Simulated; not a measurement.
# Ti2CuS4: one candidate structure, part 2 of 2

Aim: relax Ti2CuS4 from this start, structure reported for this formula (Fd-3m, No. 227), and see where it ends.

DFT PBE, scalar-relativistic, plane waves, PAW.

## 3. The relaxation

Contents of input.yaml:

```yaml
crystal:
  lattice:
    - [0.0, 5.00295, 5.00295]
    - [5.00295, 0.0, 5.00295]
    - [5.00295, 5.00295, 0.0]
  atoms:
    - { symbol: Ti, position: [0.125, 0.125, 0.125] }
    - { symbol: Ti, position: [0.625, 0.125, 0.125] }
    - { symbol: Ti, position: [0.125, 0.125, 0.625] }
    - { symbol: Ti, position: [0.125, 0.625, 0.125] }
    - { symbol: Cu, position: [0.75, 0.75, 0.75] }
    - { symbol: Cu, position: [0.5, 0.5, 0.5] }
    - { symbol: S, position: [0.88025, 0.88025, 0.88025] }
    - { symbol: S, position: [0.89075, 0.36975, 0.36975] }
    - { symbol: S, position: [0.88025, 0.88025, 0.35925] }
    - { symbol: S, position: [0.36975, 0.89075, 0.36975] }
    - { symbol: S, position: [0.35925, 0.88025, 0.88025] }
    - { symbol: S, position: [0.36975, 0.36975, 0.36975] }
    - { symbol: S, position: [0.88025, 0.35925, 0.88025] }
    - { symbol: S, position: [0.36975, 0.36975, 0.89075] }
basis:
  ecutwfc: 420
kpoints:
  mp_grid: { grid: [8, 8, 8] }
hamiltonian:
  xc: pbe
scf:
  occupations: { method: gaussian, width: 0.1 }
output:
  forces: true
  stress: true
  eigenvalues: true
relax:
  adjacent_minimum: "off"
  f_tol: 0.01
  max_steps: 80
  cell: { stress_tol: 0.05 }
```

Command:

```
dft run input.yaml --threads 1 --pin off --max-ram 2560MiB --backend cpu --events-out ev --progress --plain --runs-dir out
```

Output:

```text
Warning: RAYON_NUM_THREADS=1 ignored (pool sized by the plan → 1); use --threads N
Engine: dft, aarch64-unknown-linux-gnu
Pseudopotentials: kind: paw
Pseudopotential: Ti, paw, valence charge 12, recommended cutoff 420 eV (normal), Ti.paw
Pseudopotential: Cu, paw, valence charge 19, recommended cutoff 420 eV (normal), Cu.paw
Pseudopotential: S, paw, valence charge 6, recommended cutoff 420 eV (normal), S.paw
Functional definition: PBE
  parameter kappa = 0.804
  parameter beta = 0.06672455060314922
  exchange = pbe_x(kappa = kappa, mu = beta*pi^2/3)
  correlation = pbe_c(beta = beta)
Crystal: 14 atoms, lattice volume = 250.443 Å³
Basis set: ecut = 420 eV, 4909 PW (Γ), exchange–correlation on 96×96×96 points (8 copies of the dense FFT grid, shifted against one another)
Bands: 81, of which v1, the nominal top of the filled ones, is band 67 counted from 1 (66 counted from 0)
Symmetry: 48 space group operations
Space group: Fd-3m (ITA 227), of the structure as read, at distance tolerance 6.3e-5 Å
k-points: 29 of 512
Non-local potential: Ti, projectors of the file, l = 0: 3, l = 1: 2, l = 2: 3, l = 3: 1
Non-local potential: Cu, projectors of the file, l = 0: 3, l = 1: 2, l = 2: 3, l = 3: 1
Non-local potential: S, projectors of the file, l = 0: 2, l = 1: 2, l = 2: 2
PAW form: soft (Blöchl's): semilocal exchange-correlation on the pseudo side does not see the compensation charge
PAW one-centre angular grid: Ti, 590 points (default); XC on 64 Gauss nodes
PAW one-centre angular grid: Cu, 590 points (default); XC on 64 Gauss nodes
PAW one-centre angular grid: S, 110 points (default); XC on 64 Gauss nodes
Initial density: superposition of atomic densities (neutral atoms: chi_scale 0, normalization atom), corrected by the library's trained network
Initial wavefunctions: pseudopotential atomic-orbital guess
Functional: x = pbe(κ = 0.804, μ = 0.2195149727645171), c = pbe(β = 0.06672455060314922)
SCF iter   1: F=—  HF=-30481.954156 eV  |F-HF|=—  |Δ(HF+E_count)|=         —  Δρ=9.25e-4  dr2=1.47e-3  ethr=1.77e-3  ⟨swp⟩=5.6  Hψ=8279  notcnv=0
preconditioner: auto → LDOS  [metal: Δε(μ)=0.004 eV  Ē_g=6.366 eV  σ=0.100 eV  W_gap=0.02  n_scr=58 (ndim 8)  ℏωp=21.8 eV  f_vac=0.015  D(μ)=9.27/eV (n_scr^D=64)  β→1.0]
SCF iter   2: F=—  HF=-30481.953531 eV  |F-HF|=—  |Δ(HF+E_count)|=   6.25e-4  Δρ=2.66e-4  dr2=1.34e-4  ethr=1.10e-6  ⟨swp⟩=3.0  Hψ=4774  notcnv=0
SCF iter   3: F=—  HF=-30481.953547 eV  |F-HF|=—  |Δ(HF+E_count)|=   1.60e-5  Δρ=2.43e-4  dr2=9.87e-5  ethr=1.00e-7  ⟨swp⟩=2.0  Hψ=4153  notcnv=0
SCF iter   4: F=—  HF=-30481.953390 eV  |F-HF|=—  |Δ(HF+E_count)|=   1.58e-4  Δρ=2.96e-4  dr2=1.38e-4  ethr=7.37e-8  ⟨swp⟩=2.0  Hψ=4200  notcnv=0
SCF iter   5: F=—  HF=-30481.953366 eV  |F-HF|=—  |Δ(HF+E_count)|=   2.33e-5  Δρ=4.56e-5  dr2=5.85e-6  ethr=7.37e-8  ⟨swp⟩=2.0  Hψ=4120  notcnv=0
SCF iter   6: F=—  HF=-30481.953366 eV  |F-HF|=—  |Δ(HF+E_count)|=   8.43e-7  Δρ=7.14e-6  dr2=1.09e-7  ethr=4.36e-9  ⟨swp⟩=2.0  Hψ=3249  notcnv=0
SCF iter   7: F=-30481.953366 eV  HF=-30481.953366 eV  |F-HF|=6.85e-8  |Δ(HF+E_count)|=   3.47e-8  Δρ=5.70e-6  dr2=7.74e-8  ethr=7.46e-11  ⟨swp⟩=8.1  Hψ=8465  notcnv=0
SCF 1 converged in 7 iterations: F = -30481.953366 eV  dr2 = 7.74e-8
relax step   1: F+E_penalty+E_count = -30481.95336552 eV  Δ(F+E_penalty+E_count) = +0.000e0 eV  max|allowed force component| = 7.837e-2 eV/Å  Δτ_max = 0.0000 Å  P = +0.534 GPa  Ω = 250.443 Å³  (7 SCF iters, dr2 threshold 1.00e-7 eV, accepted)
Crystal: 14 atoms, lattice volume = 251.574 Å³
Basis set: ecut = 420 eV, 4957 PW (Γ), exchange–correlation on 96×96×96 points (8 copies of the dense FFT grid, shifted against one another)
Initial density: handed on by an earlier stage of this run
Initial wavefunctions: those handed on with the density
iter 1 solved again at ethr=3.74e-6 eV; its pass at ethr=3.10e-3 eV (dr2=5.02e-3 eV) is discarded
SCF iter   1: F=—  HF=-30481.958848 eV  |F-HF|=—  |Δ(HF+E_count)|=         —  Δρ=7.95e-4  dr2=4.53e-3  ethr=3.74e-6  ⟨swp⟩=2.5  Hψ=9612  notcnv=0
preconditioner: auto → LDOS  [metal: Δε(μ)=0.002 eV  Ē_g=6.346 eV  σ=0.100 eV  W_gap=0.01  n_scr=58 (ndim 8)  ℏωp=21.7 eV  f_vac=0.016  D(μ)=9.30/eV (n_scr^D=64)  β→1.0]
SCF iter   2: F=—  HF=-30481.958560 eV  |F-HF|=—  |Δ(HF+E_count)|=   2.88e-4  Δρ=5.34e-4  dr2=1.56e-3  ethr=3.38e-6  ⟨swp⟩=2.0  Hψ=3383  notcnv=0
SCF iter   3: F=—  HF=-30481.958359 eV  |F-HF|=—  |Δ(HF+E_count)|=   2.01e-4  Δρ=1.89e-4  dr2=1.14e-4  ethr=1.16e-6  ⟨swp⟩=2.0  Hψ=3370  notcnv=0
SCF iter   4: F=—  HF=-30481.958167 eV  |F-HF|=—  |Δ(HF+E_count)|=   1.92e-4  Δρ=1.71e-4  dr2=4.65e-5  ethr=8.48e-8  ⟨swp⟩=2.0  Hψ=4222  notcnv=0
SCF iter   5: F=—  HF=-30481.958159 eV  |F-HF|=—  |Δ(HF+E_count)|=   8.27e-6  Δρ=3.15e-5  dr2=2.57e-6  ethr=3.47e-8  ⟨swp⟩=2.0  Hψ=3127  notcnv=0
SCF iter   6: F=-30481.958159 eV  HF=-30481.958159 eV  |F-HF|=8.53e-9  |Δ(HF+E_count)|=   3.70e-8  Δρ=8.91e-6  dr2=1.80e-7  ethr=5.31e-10  ⟨swp⟩=5.5  Hψ=9455  notcnv=0
SCF 2 converged in 6 iterations: F = -30481.958159 eV  dr2 = 1.80e-7
relax step   2: F+E_penalty+E_count = -30481.95815863 eV  Δ(F+E_penalty+E_count) = -4.793e-3 eV  max|allowed force component| = 2.823e-3 eV/Å  Δτ_max = 0.0060 Å  P = -0.090 GPa  Ω = 251.574 Å³  energy of the carried Pulay correction = -1.504e-4 eV  (6 SCF iters, dr2 threshold 7.12e-7 eV, accepted)
Crystal: 14 atoms, lattice volume = 251.393 Å³
iter 1 solved again at ethr=1.50e-7 eV; its pass at ethr=3.10e-3 eV (dr2=2.01e-4 eV) is discarded
SCF iter   1: F=—  HF=-30481.958435 eV  |F-HF|=—  |Δ(HF+E_count)|=         —  Δρ=2.33e-4  dr2=1.80e-4  ethr=1.50e-7  ⟨swp⟩=1.0  Hψ=8112  notcnv=0
preconditioner: auto → LDOS  [metal: Δε(μ)=0.002 eV  Ē_g=6.336 eV  σ=0.100 eV  W_gap=0.01  n_scr=58 (ndim 8)  ℏωp=21.7 eV  f_vac=0.015  D(μ)=9.34/eV (n_scr^D=64)  β→1.0]
SCF iter   2: F=—  HF=-30481.958482 eV  |F-HF|=—  |Δ(HF+E_count)|=   4.70e-5  Δρ=4.03e-4  dr2=3.06e-4  ethr=1.34e-7  ⟨swp⟩=2.0  Hψ=4245  notcnv=0
SCF iter   3: F=—  HF=-30481.958428 eV  |F-HF|=—  |Δ(HF+E_count)|=   5.46e-5  Δρ=1.13e-4  dr2=2.31e-5  ethr=1.34e-7  ⟨swp⟩=2.0  Hψ=4224  notcnv=0
SCF iter   4: F=—  HF=-30481.958409 eV  |F-HF|=—  |Δ(HF+E_count)|=   1.84e-5  Δρ=1.36e-5  dr2=5.70e-7  ethr=1.72e-8  ⟨swp⟩=2.0  Hψ=3063  notcnv=0
SCF iter   5: F=—  HF=-30481.958257 eV  |F-HF|=—  |Δ(HF+E_count)|=   1.52e-4  Δρ=4.35e-6  dr2=3.56e-8  ethr=4.25e-10  ⟨swp⟩=2.0  Hψ=2865  notcnv=0
SCF iter   6: F=-30481.958257 eV  HF=-30481.958257 eV  |F-HF|=1.10e-9  |Δ(HF+E_count)|=   1.72e-9  Δρ=1.10e-6  dr2=2.05e-9  ethr=1.52e-11  ⟨swp⟩=4.0  Hψ=7255  notcnv=0
SCF 3 converged in 6 iterations: F = -30481.958257 eV  dr2 = 2.05e-9
relax step   3: F+E_penalty+E_count = -30481.95825733 eV  Δ(F+E_penalty+E_count) = -9.870e-5 eV  max|allowed force component| = 2.010e-3 eV/Å  Δτ_max = 0.0003 Å  P = -0.025 GPa  Ω = 251.393 Å³  energy of the carried Pulay correction = -1.265e-4 eV  (6 SCF iters, dr2 threshold 2.03e-8 eV, accepted)
Initial wavefunctions: pseudopotential atomic-orbital guess (no wavefunctions were taken with the density)
iter 1 solved again at ethr=1.08e-7 eV; its pass at ethr=3.10e-3 eV (dr2=1.45e-4 eV) is discarded
SCF iter   1: F=—  HF=-30481.958073 eV  |F-HF|=—  |Δ(HF+E_count)|=         —  Δρ=1.08e-4  dr2=6.11e-7  ethr=1.08e-7  ⟨swp⟩=3.5  Hψ=14690  notcnv=0
preconditioner: auto → LDOS  [metal: Δε(μ)=0.002 eV  Ē_g=6.338 eV  σ=0.100 eV  W_gap=0.01  n_scr=58 (ndim 8)  ℏωp=21.7 eV  f_vac=0.015  D(μ)=9.33/eV (n_scr^D=64)  β→1.0]
SCF iter   2: F=—  HF=-30481.958355 eV  |F-HF|=—  |Δ(HF+E_count)|=   2.82e-4  Δρ=4.75e-6  dr2=5.65e-8  ethr=4.56e-10  ⟨swp⟩=2.0  Hψ=4062  notcnv=0
SCF iter   3: F=—  HF=-30481.958355 eV  |F-HF|=—  |Δ(HF+E_count)|=   2.73e-8  Δρ=1.10e-5  dr2=2.09e-7  ethr=4.22e-11  ⟨swp⟩=2.0  Hψ=4303  notcnv=0
SCF iter   4: F=—  HF=-30481.958355 eV  |F-HF|=—  |Δ(HF+E_count)|=   3.13e-8  Δρ=1.94e-6  dr2=5.76e-9  ethr=4.22e-11  ⟨swp⟩=2.0  Hψ=4298  notcnv=0
SCF iter   5: F=-30481.958355 eV  HF=-30481.958355 eV  |F-HF|=0.00e0  |Δ(HF+E_count)|=   1.28e-9  Δρ=1.46e-7  dr2=4.90e-11  ethr=1.00e-12  ⟨swp⟩=3.2  Hψ=9726  notcnv=0
SCF 4 converged in 5 iterations: F = -30481.958355 eV  dr2 = 4.90e-11
relax step   4: F+E_penalty+E_count = -30481.95835505 eV  Δ(F+E_penalty+E_count) = -9.771e-5 eV  max|allowed force component| = 2.013e-3 eV/Å  Δτ_max = 0.0000 Å  P = -0.025 GPa  Ω = 251.393 Å³  stress off target by 2.54e-2 GPa  SCF on the basis re-selected at this cell (its energy is not comparable with the rows above)  (5 SCF iters)
basis re-selected at this cell: Δ(F+E_penalty+E_count) = -9.771e-5 eV, ΔP = -0.000 GPa vs the last step (what re-selecting the basis moved, of the pressure what is left beyond the Pulay correction that the steps carried, after the strain that the cell walked since its last selection, with what the two solves' SCF thresholds leave and, on support functions, any second-order correction that the steps lacked; it is no measure of the basis error at this ecutwfc). This SCF's stress stands 2.54e-2 GPa from its target on what of the cell is left free (relax.cell.stress_tol is 5.00e-2 GPa) and its largest allowed force component is 2.01e-3 eV/Å (relax.f_tol is 1.00e-2 eV/Å): within both
SCF converged after 5 iterations
Free energy (F): -30481.958355 eV
Harris-Foulkes:  -30481.958355 eV  (|F-HF|=0.00e0)
Internal energy: -30481.911685 eV  (E = F + TS)
E sigma→0 (E₀):  -30481.935020 eV
Entropy (-TS):   -0.046670 eV (-3.334 meV/atom)
Fermi energy:    9.376077 eV
--- Per-component energies (eV) ---
  E_band       = -1758.116157
  E_kinetic    = 2546.285080
  E_local      = -16564.321477  (includes V_loc(G=0)·N_el)
  E_nonlocal   = 1040.516323
  E_hartree    = 7137.058289
  E_xc         = -1349.460916
  E_vxc        = -1423.413119  (∫ρ·V_xc dr)
  E_paw        = -12320.992483  (= ΣΔE_a)
  E_vpaw       = -1631.300867  (= ΣTr[D̂ρ^β])
  E_aug_tail   = 0.000997  (compensation charges beyond the density's cutoff)
  E_ewald      = -10970.997498
  E_smearing   = -0.046670  (= −TS)
  E_closure    = -0.000000  (closes the sum)
  Σ components = -30481.958355   (vs F -30481.958355, Δ=0.00e0)
--- Forces (eV/Å), atoms counted from 1 ---
  atom   1  Ti     0.00000000    -0.00000000     0.00000000
  atom   2  Ti     0.00000000    -0.00000000     0.00000000
  atom   3  Ti     0.00000000     0.00000000    -0.00000000
  atom   4  Ti     0.00000000    -0.00000000     0.00000000
  atom   5  Cu    -0.00000000    -0.00000000    -0.00000000
  atom   6  Cu     0.00000000     0.00000000     0.00000000
  atom   7  S     -0.00201251    -0.00201251    -0.00201251
  atom   8  S      0.00201251    -0.00201251    -0.00201251
  atom   9  S      0.00201251     0.00201251    -0.00201251
  atom  10  S     -0.00201251     0.00201251    -0.00201251
  atom  11  S     -0.00201251     0.00201251     0.00201251
  atom  12  S      0.00201251     0.00201251     0.00201251
  atom  13  S      0.00201251    -0.00201251     0.00201251
  atom  14  S     -0.00201251    -0.00201251     0.00201251
  max |Σ_I F_I| component: 3.56e-17 eV/Å
--- Stress (GPa, compression-positive) ---
       -0.025355      -0.000000      -0.000000
       -0.000000      -0.025355      -0.000000
       -0.000000      -0.000000      -0.025355
  P = ⅓ Tr σ = -0.0254 GPa (-0.254 kbar)
--- Band table (eV; the first three rows and the last of 29) ---
  k-point 0: bands = ["-103.0798", "-103.0798", "-60.4675", "-60.4675", "-60.4675", "-60.4675", "-60.4675", "-60.4675", "-48.5185", "-48.5112", "-48.5112", "-48.5112", "-24.9008", "-24.8214", "-24.8214", "-24.8214", "-24.7357", "-24.7357", "-24.7314", "-24.7314", "-24.7314", "-24.7059", "-24.7059", "-24.7059", "-5.0621", "-3.6694", "-3.5095", "-3.5095", "-3.5095", "-3.4958", "-3.4958", "-3.4958", "2.4328", "3.3008", "3.4035", "3.4035", "3.4035", "4.2182", "4.2182", "5.1215", "5.1215", "5.1215", "5.4780", "5.4780", "5.4780", "5.5563", "5.5563", "6.1536", "6.1536", "6.1536", "6.8243", "6.8243", "6.9660", "6.9660", "6.9660", "7.0071", "7.0071", "7.0071", "7.0855", "7.0855", "7.7473", "7.7473", "7.7473", "8.4869", "8.8089", "8.8089", "9.0424", "9.0424", "9.0424", "9.6355", "9.6355", "9.6355", "10.4411", "10.4411", "10.4411", "10.6078", "10.6078", "10.6078", "12.3836", "12.3836", "12.4712"]
  k-point 1: bands = ["-103.0797", "-103.0797", "-60.4675", "-60.4675", "-60.4675", "-60.4675", "-60.4675", "-60.4675", "-48.5183", "-48.5114", "-48.5112", "-48.5112", "-24.8984", "-24.8228", "-24.8209", "-24.8209", "-24.7353", "-24.7353", "-24.7326", "-24.7311", "-24.7311", "-24.7070", "-24.7070", "-24.7058", "-5.0193", "-3.6923", "-3.5817", "-3.5299", "-3.5299", "-3.4787", "-3.4773", "-3.4773", "2.5202", "3.3224", "3.4616", "3.4616", "3.5266", "4.2419", "4.2419", "5.0898", "5.1293", "5.1293", "5.3796", "5.3796", "5.4162", "5.6260", "5.6260", "6.1072", "6.1072", "6.1096", "6.6242", "6.6242", "6.8177", "6.8968", "6.8968", "7.0317", "7.0689", "7.0689", "7.1769", "7.1769", "7.7031", "7.7791", "7.7791", "8.4759", "8.8174", "8.8174", "8.8313", "9.0424", "9.0424", "9.7222", "9.7222", "9.8260", "10.4254", "10.4254", "10.4399", "10.5678", "10.5955", "10.5955", "12.2871", "12.2871", "12.3945"]
  k-point 2: bands = ["-103.0797", "-103.0797", "-60.4675", "-60.4675", "-60.4675", "-60.4675", "-60.4675", "-60.4675", "-48.5178", "-48.5119", "-48.5112", "-48.5112", "-24.8918", "-24.8267", "-24.8196", "-24.8196", "-24.7354", "-24.7346", "-24.7346", "-24.7300", "-24.7300", "-24.7101", "-24.7101", "-24.7058", "-4.8951", "-3.8451", "-3.6329", "-3.5532", "-3.5532", "-3.4812", "-3.4584", "-3.4584", "2.7542", "3.4042", "3.6227", "3.6227", "3.8236", "4.3065", "4.3065", "5.0121", "5.1123", "5.1123", "5.2438", "5.2546", "5.2546", "5.6899", "5.6899", "5.9893", "5.9893", "6.0222", "6.3390", "6.3390", "6.4344", "6.7373", "6.7373", "7.0452", "7.0452", "7.1732", "7.4365", "7.4365", "7.5986", "7.8475", "7.8475", "7.9305", "8.6796", "8.6796", "9.0695", "9.1924", "9.1924", "9.8844", "9.8844", "9.9808", "10.3778", "10.3778", "10.4367", "10.4787", "10.5728", "10.5728", "12.0965", "12.0965", "12.2173"]
  k-point 28: bands = ["-103.0797", "-103.0797", "-60.4675", "-60.4675", "-60.4675", "-60.4675", "-60.4675", "-60.4675", "-48.5149", "-48.5149", "-48.5112", "-48.5112", "-24.8582", "-24.8582", "-24.8144", "-24.8144", "-24.7384", "-24.7384", "-24.7290", "-24.7290", "-24.7209", "-24.7209", "-24.7136", "-24.7136", "-4.2213", "-4.2213", "-3.9555", "-3.9555", "-3.4624", "-3.4624", "-3.4050", "-3.4050", "3.8291", "3.8291", "3.8657", "3.8657", "4.5614", "4.5614", "4.7197", "4.7197", "4.7339", "4.7339", "5.1150", "5.1150", "5.2428", "5.2428", "5.3977", "5.3977", "5.8570", "5.8570", "6.2129", "6.2129", "6.5068", "6.5068", "6.6723", "6.6723", "7.1617", "7.1617", "7.3788", "7.3788", "7.4198", "7.4198", "7.7806", "7.7806", "7.9033", "7.9033", "9.6759", "9.6759", "9.7320", "9.7320", "10.2662", "10.2662", "10.3116", "10.3116", "10.6626", "10.6626", "10.7497", "10.7497", "11.4562", "11.4562", "11.6177"]
--- Relaxed structure (3 steps of the walk, 3 accepted, 1 SCFs on fresh bases) ---
  F+E_penalty+E_count = -30481.95835505 eV   max|allowed force component| = 2.013e-3 eV/Å   (the final SCF, on the basis selected at the relaxed cell)
  cell:  # Å, volume = 251.3935 Å³
    - [-1.5923037602798719e-34, 5.009272701055616, 5.009272701055616]
    - [5.009272701055616, -2.6750703172701844e-34, 5.009272701055616]
    - [5.009272701055616, 5.009272701055616, 1.974456662747041e-34]
  atoms:
    - { symbol: Ti, position: [0.125, 0.125, 0.125] }
    - { symbol: Ti, position: [0.6249999999999999, 0.125, 0.125] }
    - { symbol: Ti, position: [0.125, 0.125, 0.6249999999999999] }
    - { symbol: Ti, position: [0.125, 0.6249999999999999, 0.125] }
    - { symbol: Cu, position: [0.75, 0.75, 0.75] }
    - { symbol: Cu, position: [0.5, 0.5, 0.5] }
    - { symbol: S, position: [0.8798847425017868, 0.8798847425017868, 0.8798847425017868] }
    - { symbol: S, position: [0.8896542275053602, 0.3701152574982133, 0.3701152574982133] }
    - { symbol: S, position: [0.8798847425017868, 0.8798847425017868, 0.3603457724946395] }
    - { symbol: S, position: [0.3701152574982133, 0.8896542275053602, 0.3701152574982133] }
    - { symbol: S, position: [0.3603457724946395, 0.8798847425017868, 0.8798847425017868] }
    - { symbol: S, position: [0.3701152574982133, 0.3701152574982133, 0.3701152574982133] }
    - { symbol: S, position: [0.8798847425017868, 0.3603457724946395, 0.8798847425017868] }
    - { symbol: S, position: [0.3701152574982133, 0.3701152574982133, 0.8896542275053602] }
```

Wall time 3.5 min (1 thread of Arm Neoverse V1, shared host); peak memory 0.79 GiB.

Step by step:

```csv
step,energy from step 1 (eV/cell),largest force component (eV/Å),pressure (GPa),volume (Å³)
1,0.0000,0.0784,0.53,250.44
2,-0.0048,0.0028,-0.09,251.57
3,-0.0049,0.0020,-0.03,251.39
4,-0.0050,0.0020,-0.03,251.39
```

Step 1 is the start. Step 4 repeats the geometry before it on a plane-wave basis chosen anew for that cell, so its energy need not be comparable with the rows above.

|  | before | after | change |
| --- | --- | --- | --- |
| a (Å) | 7.075 | 7.084 | +0.1 % |
| b (Å) | 7.075 | 7.084 | +0.1 % |
| c (Å) | 7.075 | 7.084 | +0.1 % |
| volume (Å³/atom) | 17.89 | 17.96 | +0.4 % |
| shortest distance (Å) | 2.257 | 2.254 | -0.2 % |
| space group (0.01 Å) | Fd-3m | Fd-3m | same |

The run keeps the 48 symmetry operations of the start, so it could not have lowered the symmetry.

## 4. Results

This closing draws on all 2 parts. Changes of volume or cell count from the first structure of part 1.

Formation energies count from the elements, computed with the same settings in runs not shown here.

```
                          quantity                                                                         value
               cell (conventional)  a = 10.019 Å, b = 10.019 Å, c = 10.019 Å, α = 90.00°, β = 90.00°, γ = 90.00°
                       space group                                                               Fd-3m (No. 227)
                            volume                                                                 17.96 Å³/atom
                   gap on the mesh                                                                  none (metal)
formation energy from the elements                                                                -1.174 eV/atom
```

**Reading.** The space group stayed Fd-3m, and from the first guess the volume went from 17.89 to 17.96 Å³/atom. With -1.17 eV/atom it lies under the elements, which doesn't yet make it stable against other compounds of them.
